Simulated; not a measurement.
NiH (Fm-3m)

These are results of DFT PBE, scalar-relativistic, plane waves, PAW, not measurements.

Plane waves to 420 eV, a k mesh through Γ of 20×20×20 on the computed 2-atom cell and Gaussian smearing (0.10 eV); no spin polarisation.

The structure is relaxed at this level of theory with its symmetry kept. Whether it is the stable form of this composition wasn't checked.

It takes space group Fm-3m (No. 225, cubic). The conventional cell has a = 3.722 Å, b = 3.722 Å, c = 3.722 Å, α = 90.00°, β = 90.00°, γ = 90.00°. Ni (site symmetry m-3m) is surrounded by 6 H at 1.86 Å. H (site symmetry m-3m) is surrounded by 6 Ni at 1.86 Å.

```json
{"Volume per atom": "43.5 bohr³", "Formation energy from the elements' standard states (uncorrected)": "-0.032 eV/atom", "Kohn–Sham band gap": "none (metal)", "Density of states at the Fermi level": "0.79 states/eV per cell", "Löwdin character within 0.5 eV of the Fermi level": "Ni 3d 91 %", "Bulk modulus": "198 GPa", "Its pressure derivative": "4.5", "Bader charges (e)": "Ni (1 in the cell) 0.22, H (1 in the cell) -0.22"}
```

A ferromagnetic start lost its moments in a first run, so spin was left out; other magnetic orders weren't tried.

Run times: 11 of the runs behind this took 2.7 to 22 s of wall time each (median 3.8 s), on one thread of Arm Neoverse V1 (where recorded). For example: PBE single point (8 runs), 2.7 to 22 s each; PBE cell relaxation, 7.1 s. The times give a sense of scale, and aren't a controlled comparison. Some hosts were shared with other jobs. The program was a development build.
